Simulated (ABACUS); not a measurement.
A run of ABACUS 3.10.1:

The input run_abacus.py:

```python
"""ABACUS run from a structure file: ASE reads it, the script writes STRU, KPT and INPUT."""
import re
import subprocess
from ase.io import read
from ase.units import Bohr

atoms = read("POSCAR")
atoms = atoms[(-atoms.numbers).argsort(kind="stable")]  # ABACUS lists atoms element by element
pseudo = {'In': 'In_ONCV_PBE-1.2.upf', 'P': 'P_ONCV_PBE-1.2.upf'}
orbital = {'In': 'In_confined-atom_8au_2s2p2d.orb', 'P': 'P_confined-atom_7au_2s2p1d.orb'}
magmoms = None
kmesh = [7, 7, 4]
params = {
    'suffix': 'InP',
    'calculation': 'scf',
    'basis_type': 'lcao',
    'pseudo_dir': './',
    'orbital_dir': './',
    'symmetry': 1,
    'dft_functional': 'pbesol',
    'ecutwfc': 100,
    'pseudo_rcut': 7,
    'nspin': 1,
    'nbands': 22,
    'ks_solver': 'genelpa',
    'smearing_method': 'fd',
    'smearing_sigma': 0.00367493,
    'scf_thr': 1e-07,
    'scf_nmax': 100,
    'mixing_type': 'broyden',
    'mixing_beta': 0.7,
    'cal_force': 1,
    'cal_stress': 1,
    'out_mul': 1,
    'out_chg': 1,
    'out_pot': 2,
    'out_elf': 1,
}

symbols = atoms.get_chemical_symbols()
elements = list(dict.fromkeys(symbols))
lines = ["ATOMIC_SPECIES"] + [f"{e} {atoms.get_masses()[symbols.index(e)]:.4f} {pseudo[e]}" for e in elements]
if orbital:
    lines += ["", "NUMERICAL_ORBITAL"] + [orbital[e] for e in elements]
lines += ["", "LATTICE_CONSTANT", f"{1 / Bohr:.10f}", "", "LATTICE_VECTORS"]
lines += [" ".join(f"{x:.10f}" for x in v) for v in atoms.cell]
lines += ["", "ATOMIC_POSITIONS", "Direct"]
for e in elements:
    lines += ["", e, "0.0", str(symbols.count(e))]
    for i, p in enumerate(atoms.get_scaled_positions(wrap=False)):
        if symbols[i] == e:
            mag = "" if magmoms is None else " mag " + " ".join(str(x) for x in (magmoms[i] if isinstance(magmoms[i], list) else [magmoms[i]]))
            lines.append(" ".join(f"{x:.10f}" for x in p) + " 1 1 1" + mag)
open("STRU", "w").write("\n".join(lines) + "\n")
open("KPT", "w").write("K_POINTS\n0\nGamma\n%d %d %d 0 0 0\n" % tuple(kmesh))
open("INPUT", "w").write("INPUT_PARAMETERS\n" + "".join(f"{k:<20s}{v}\n" for k, v in params.items()))

done = subprocess.run(['mpirun', '-np', '4', 'abacus'])
if done.returncode:
    raise SystemExit(done.returncode)
log = open("OUT.InP/running_scf.log").read()
print("final energy (eV):", re.findall(r"FINAL_ETOT_IS (\S+)", log))
```

Contents of POSCAR:

```
InP
1.0
    4.1681106533      0.0000000000      0.0000000000
   -2.0840553266      3.6096897115      0.0000000000
    0.0000000000      0.0000000000      6.8399900700
In P
2 2
Direct
    0.3333333333      0.6666666667      0.0001962500
    0.6666666667      0.3333333333      0.5001962500
    0.3333333333      0.6666666667      0.3748047500
    0.6666666667      0.3333333333      0.8748047500
```

Potentials or basis: SG15 ONCV 1.2 PBE, DZP LCAO (the cutoffs set its grid).

Run with:

```sh
$ OMP_NUM_THREADS=1 python run_abacus.py > log
```

Hardware: 4 MPI ranks on Intel(R) Xeon(R) Platinum 8375C CPU @ 2.90GHz (Ice Lake) (shared host).

**Question.** Estimate the wall time of this run.

**Answer.** Wall time 17 s on 4 MPI ranks on Intel(R) Xeon(R) Platinum 8375C CPU @ 2.90GHz (Ice Lake) (shared host), peak memory 0.48 GiB a rank. Counts: scf iterations 10, k points 24, bands 22, basis 62, ranks 4.
